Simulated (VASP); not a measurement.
Here is a VASP 6.6.1 calculation.

File INCAR:

```
SYSTEM = MgTe
PREC     = Accurate       ! precision mode
ENCUT    = 520            ! plane-wave cutoff, eV
EDIFF    = 1E-6           ! SCF threshold, eV
ISMEAR   = 0              ! smearing method
SIGMA    = 0.02           ! smearing width, eV
LREAL    = .FALSE.        ! projectors in reciprocal space
LASPH    = .TRUE.         ! aspherical terms in the spheres
NELM     = 100            ! most SCF steps
ALGO     = Normal         ! electronic algorithm
ISIF     = 2              ! what is computed and relaxed
LWAVE    = .FALSE.        ! write WAVECAR
LCHARG   = .FALSE.        ! write CHGCAR
GGA      = PE             ! functional
NBANDS   = 16             ! bands
```

File KPOINTS:

```
regular mesh
0
G
  9 9 4
  0 0 0
```

POSCAR

```
MgTe
1.0
    4.0591660500      0.0000000000      0.0000000000
   -2.0295830250      3.5153409174      0.0000000000
    0.0000000000      0.0000000000      6.8153807988
Mg Te
2 2
Direct
    0.0000000000      0.0000000000      0.5000000000
    0.0000000000      0.0000000000      0.0000000000
    0.3333333300      0.6666666700      0.2500000000
    0.6666666700      0.3333333300      0.7500000000
```

Potentials or basis: VASP PAW PBE potentials, release 64 (Mg, Te).

The run is started by

```sh
$ cat potpaw_PBE.64/Mg/POTCAR potpaw_PBE.64/Te/POTCAR > POTCAR
$ mpirun -np 1 vasp_std > vasp.out
```

Predict the band gap on the k mesh.

0.80 eV, indirect (least direct gap 2.49 eV).

Predict the pressure.

5.2 GPa.

Stress tensor (GPa, compression positive):
```
5.89 0.00 0.00
0.00 5.89 0.00
0.00 0.00 3.70
```

Caveat: spin-orbit coupling is left out, which moves the levels of the heavy elements; an odd mesh through Γ misses points on the zone boundary, where band edges often lie.

Time and hardware: the PBE single point behind this (4 atoms in its input) took 29 s of wall time on one MPI rank of Intel Xeon 6975P-C (Granite Rapids). The host was shared with other jobs, which can slow a run.
